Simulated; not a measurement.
## A series in amplitude on LiNbF6

All results are calculated. A normal mode of the cell frozen into a crystal at growing amplitude, by plane-wave density functional theory with PAW datasets, free energies less that of the undisturbed cell, pressure positive in compression; scalar-relativistic.

The cell before atoms are moved (space group R-3, No. 148):
```
CELL_PARAMETERS angstrom
2.77740 1.60350 4.54140
-2.77740 1.60350 4.54140
0.00000 -3.20710 4.54140
ATOMIC_POSITIONS crystal
Li 0.50000 0.50000 0.50000
Nb 0.00000 0.00000 0.00000
F 0.23340 0.75810 0.25030
F 0.25030 0.23340 0.75810
F 0.75810 0.25030 0.23340
F 0.76660 0.24190 0.74970
F 0.74970 0.76660 0.24190
F 0.24190 0.74970 0.76660
```

Settings of every row: functional PBEsol; dispersion none; spin none; wave cutoff 420 eV; k mesh 6x6x6; occupations gaussian; smearing width 0.05 eV; k shift 0x0x0; start relaxed.

Atom:
| element | mode x (displacement for amplitude 1) | mode y (displacement for amplitude 1) | mode z (displacement for amplitude 1) |
| --- | --- | --- | --- |
| Li | 0 | 0 | 0 |
| Nb | 0 | 0 | 0 |
| F | 0.3476 | -0.2146 | 0.2884 |
| F | -0.0248 | -0.8161 | -0.5774 |
| F | -0.3595 | -0.1928 | 0.289 |
| F | -0.3476 | 0.2146 | -0.2884 |
| F | 0.0248 | 0.8161 | 0.5774 |
| F | 0.3595 | 0.1928 | -0.289 |

Limits: the cell comes from a prototype or a list of computed structures and needn't be the stable phase.

| row | amplitude (Å of the largest displacement) | pressure (GPa) | energy change (meV a cell) | force along mode (eV/Å) |
| --- | --- | --- | --- | --- |
| 1 | -0.12 | 2.066 | 410.1 | 6.61 |
| 2 | -0.09 | ? | ? | ? |
| 3 | -0.06 | 0.545 | 106.7 | 3.47 |
| 4 | -0.03 | 0.155 | 27.3 | 1.80 |
| 5 | 0 | 0.022 | 0 | 0 |
| 6 | 0.03 | 0.159 | 29 | -1.96 |
| 7 | 0.06 | 0.577 | 119.9 | -4.13 |
| 8 | 0.09 | 1.295 | 279.7 | -6.57 |
| 9 | 0.105 | 1.771 | 388.1 | -7.90 |
| 10 | 0.12 | 2.329 | 517 | -9.31 |

Question: what pressure and energy change should row 2 give?

Worked fit of pressure. Take t = amplitude, in Å of the largest displacement. The shown rows have t = -0.12, -0.06, -0.03, 0, 0.03, 0.06, 0.09, 0.105, 0.12. Least squares give pressure = 0.018 + 0.8396 × t + 150.958 × t² GPa; a straight line predicts inner rows, each left out in turn, worse (root mean square 0.73 against 0.03 GPa). The rows lie off it by -0.025, 0.034, 0.026, 0.004, -0.020, -0.035, -0.021, 0.001, 0.036 (root mean square 0.025 GPa), a smooth pattern that one more power would take up: the form is only approximate. The withheld row has t = -0.09, so the fit gives 0.018 + 0.8396 × (-0.09) + 150.958 × (-0.09)² = 1.165 GPa.

The calculation gave 1.184 GPa. The fit lies 0.019 GPa (1.6 % of the value, 0.82 % of the column's range) below it; its largest miss of a shown row is 0.036 GPa.

Worked fit of energy change. Take t = amplitude, in Å of the largest displacement. The shown rows have t = -0.12, -0.06, -0.03, 0, 0.03, 0.06, 0.09, 0.105, 0.12. Least squares give energy change = −2.11 + 339.71 × t + 32156.7 × t² meV a cell; a straight line predicts inner rows, each left out in turn, worse (root mean square 150 against 12 meV a cell). The rows lie off it by -10.1, 13.4, 10.7, 2.1, -8.0, -14.1, -9.2, 0.0, 15.3 (root mean square 10 meV a cell), a smooth pattern that one more power would take up: the form is only approximate. The withheld row has t = -0.09, so the fit gives −2.11 + 339.71 × (-0.09) + 32156.7 × (-0.09)² = 227.8 meV a cell.

The calculation gave 234.9 meV a cell. The fit lies 7.1 meV a cell (3 % of the value, 1.4 % of the column's range) below it; its largest miss of a shown row is 15.3 meV a cell.

The other values of row 2: force along mode 5.06 eV/Å.
